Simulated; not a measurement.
Is this La3AlN structure stable?

It was relaxed at this level from a Materials Project cell.

Theory: DFT PBE, scalar-relativistic, plane waves, PAW. Settings of the last relaxation (5-atom cell): 420 eV, 8×8×8 k points, Gaussian smearing of 0.10 eV, no spin polarisation.

```cif
data_structure
_symmetry_space_group_name_H-M 'P 1'
_symmetry_Int_Tables_number 1
_cell_length_a 5.0950
_cell_length_b 5.0950
_cell_length_c 5.0950
_cell_angle_alpha 90.000
_cell_angle_beta 90.000
_cell_angle_gamma 90.000
_cell_volume 132.26
loop_
_atom_site_label
_atom_site_type_symbol
_atom_site_fract_x
_atom_site_fract_y
_atom_site_fract_z
_atom_site_occupancy
La1 La 0.50000 0.50000 0.00000 1
La2 La 0.00000 0.50000 0.50000 1
La3 La 0.50000 0.00000 0.50000 1
Al1 Al 0.00000 0.00000 0.00000 1
N1 N 0.50000 0.50000 0.50000 1
```

Formation energies are uncorrected and refer to the elements' standard structures at the same level (N₂ as a molecule).

Q: These tests were run: energy against the elements; random kick, then relaxation without symmetry; phonons at Γ; elastic tensor. What do they show?

A:

| test | result |
| --- | --- |
| energy against the elements | −0.75 eV/atom |
| random kick, then relaxation without symmetry | returns |
| phonons at Γ | lowest optical mode 76 cm⁻¹ |
| elastic tensor | least eigenvalue 38 GPa |

It fails none of these tests. Competing phases weren't compared here. Phonons away from Γ weren't computed.

The kick test ran on a coarse mesh. The run for the phonons used an 8×8×8 k mesh and Fermi–Dirac smearing of 0.15 eV. The run for the elastic tensor used an 8×8×8 k mesh and Fermi–Dirac smearing of 0.15 eV.

Wall-clock times, where recorded: PBE single point (5 atoms), 12 s; PBE cell relaxation (5 atoms), 2.2 min; PBE elastic-constant run (5 atoms), 5.6 min; PBE phonon run, 12 min. They ran on one thread of Intel Xeon at 2.5 GHz (Skylake/Cascade Lake). Launch command: `dft run input.yaml --threads 1 --pin off --max-ram 2560MiB --backend cpu --events-out ev --progress --plain --runs-dir out`. This isn't a like-for-like benchmark. The hosts were shared, so the times are rough. The program was a development build.
